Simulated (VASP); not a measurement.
Wanted: the native input for a VASP 6.6.1 run.

| Item | Value |
| --- | --- |
| Task | single point |
| Functional | LDA |
| Potentials or basis | VASP PAW LDA potentials, release 64 (Cs_sv, I) |
| Cutoff | 520 eV |
| k mesh | 4 × 4 × 4 |
| Occupations | gaussian, width 0.05 eV |
| Spin | no spin polarisation |
| Dipole correction | no |
| Further INCAR settings | ALGO = Fast; EDIFF = 1e-06; NBANDS = 24 |

The structure of CsI lies in POSCAR:

```
CsI
1.0
    5.6911824867      0.0000000000      0.0000000000
    0.0000000000      8.0680449402      0.0000000000
    0.0000000000      0.0000000000      5.3266275808
Cs I
2 2
Direct
    0.0000000000      0.0000000000      0.2418158700
    0.5000000000      0.5000000000      0.7581841300
    0.0000000000      0.5000000000      0.2623462500
    0.5000000000      0.0000000000      0.7376537500
```

The cell comes from a database or a generator and needn't be the stable form of this composition.

The cell isn't the ideal one: strain +0.030 along x and y, -0.030 along z, atoms carried along.

The input as run:

INCAR

```
PREC = Accurate
ENCUT = 520
EDIFF = 1E-6
ISMEAR = 0
SIGMA = 0.05
LREAL = False
LASPH = True
NELM = 100
ALGO = Fast
ISIF = 2
LWAVE = False
LCHARG = False
NBANDS = 24
```

KPOINTS

```
regular mesh
0
Gamma
  4 4 4
```

Potentials or basis: VASP PAW LDA potentials, release 64 (Cs_sv, I).

The run is started by

```console
$ cat potpaw_LDA.64/Cs_sv/POTCAR potpaw_LDA.64/I/POTCAR > POTCAR
$ mpirun -np 1 vasp_std > vasp.out
```

Results of the run:

- Pressure: -1.4 GPa
- Largest force: 0.024 eV/Å
- Band gap on the k mesh: 3.42 eV

Caveat: spin-orbit coupling is left out, which moves the levels of the heavy elements.

It took 81 s on 1 thread of AMD EPYC 9R45 (Zen 5) (shared host), peak memory 0.29 GiB.
